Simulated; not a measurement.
# AlSbO4: short molecular dynamics at 2600 K

Theory: DFT PBE, scalar-relativistic, plane waves, PAW. The runs took a 420 eV cutoff, a shifted (0.5, 0.5, 0.5 steps) 2×2×2 mesh and Fermi–Dirac smearing (0.22 eV). The mesh is coarse. No spin polarisation.

18 atoms, starting at 1.10 times the perfect crystal's volume (space group Cmmm, the cell as given, not relaxed at this level); Nosé–Hoover thermostat at 2600 K, fixed cell; 128 steps of 2 fs. The run is short and not equilibrated.

First frame:

```
CELL_PARAMETERS angstrom
-3.24444 -3.32379 3.11184
-3.24444 3.32379 3.11184
-6.48889 0.00000 -3.11184
ATOMIC_POSITIONS crystal
Al 0.33333 0.33333 0.16667
Al 0.66667 0.66667 0.83333
Al 0.00000 0.00000 0.50000
Sb 0.33333 0.33333 0.66667
Sb 0.66667 0.66667 0.33333
Sb 0.00000 0.00000 0.00000
O 0.10359 0.10359 0.20718
O 0.43693 0.43693 0.87385
O 0.77026 0.77026 0.54052
O 0.63138 0.03529 0.16667
O 0.96471 0.36862 0.83333
O 0.29805 0.70195 0.50000
O 0.03529 0.63138 0.16667
O 0.36862 0.96471 0.83333
O 0.70195 0.29805 0.50000
O 0.22974 0.22974 0.45948
O 0.56307 0.56307 0.12615
O 0.89641 0.89641 0.79282
```

```yaml
Mean_temperature_over_the_second_half: 1847 K
Mean_pressure_over_the_second_half_kinetic_part_included: -2.3 GPa
Mean_potential_energy_above_the_perfect_crystal_as_given_at_volume_ratio_1;_besides_heat_the_difference_comes_from_the_volume_10_%_larger_and_the_crystal's_own_forces_of_up_to_0.36_eV/Å_and_pressure_of_9.0_GPa;_its_own_run_had_another_smearing_without_effect_beside_its_gap: 261 meV/atom
Drift_of_the_conserved_energy_over_the_run: 1.5 meV/atom
Mean-square_drift_of_Al_from_first_to_last_step_mean_shift_of_all_atoms_removed: 0.12 Å²
Mean-square_drift_of_O_from_first_to_last_step_mean_shift_of_all_atoms_removed: 0.09 Å²
Mean-square_drift_of_Sb_from_first_to_last_step_mean_shift_of_all_atoms_removed: 0.11 Å²
```

Pair distribution functions g(r), second half of the run, up to half the cell's height:

```
r (Å) Al-O  O-O  O-Sb
 1.55   0.0  0.0   0.0
 1.65   0.1  0.0   0.0
 1.75   1.4  0.0   0.3
 1.85   4.7  0.0   1.7
 1.95   6.1  0.0   4.4
 2.05   4.5  0.0   5.7
 2.15   1.8  0.0   4.2
 2.25   1.4  0.3   2.2
 2.35   0.4  0.3   0.5
 2.45   0.1  0.7   0.0
 2.55   0.0  1.3   0.0
```

Along the run (potential energy from its first value; pressure with the kinetic part):

| t (fs) | T (K) | ΔE_pot (meV/atom) | P (GPa) |
| --- | --- | --- | --- |
| 0.0 | 2600 | 0.0 | -7.2 |
| 10.0 | 1611 | 121.9 | -4.0 |
| 20.0 | 888 | 211.4 | -3.0 |
| 30.0 | 1109 | 186.5 | -4.6 |
| 40.0 | 1006 | 203.7 | -4.2 |
| 50.0 | 1205 | 185.3 | -5.6 |
| 60.0 | 1404 | 170.2 | -5.8 |
| 70.0 | 1474 | 173.1 | -4.0 |
| 80.0 | 1152 | 223.5 | -1.4 |
| 90.0 | 1261 | 220.3 | -3.3 |
| 100.0 | 1440 | 209.8 | -5.5 |
| 110.0 | 1889 | 166.6 | -5.0 |
| 120.0 | 2218 | 139.4 | -2.7 |
| 130.0 | 1811 | 199.8 | -2.2 |
| 140.0 | 1569 | 236.9 | -4.5 |
| 150.0 | 1544 | 246.9 | -4.0 |
| 160.0 | 1817 | 221.8 | -2.4 |
| 170.0 | 1980 | 211.0 | -2.1 |
| 180.0 | 2363 | 174.1 | -3.3 |
| 190.0 | 1935 | 237.4 | -1.4 |
| 200.0 | 1912 | 248.8 | -4.0 |
| 210.0 | 1770 | 275.9 | -4.5 |
| 220.0 | 1702 | 293.9 | -0.5 |
| 230.0 | 1897 | 280.1 | 0.9 |
| 240.0 | 1804 | 304.3 | -0.4 |
| 250.0 | 1929 | 300.2 | -2.0 |

Wall time of the runs with 18 atoms in the input: PBE single point, 0.92 s; PBE dynamics run, 86 s. They ran on 4 threads (processor not recorded). Launch command: `dft run input.yaml --threads 4 --pin off --max-ram 5120MiB --backend cpu --events-out ev --progress --plain --runs-dir out`. The times give a sense of scale, and aren't a controlled comparison. The program was a development build.
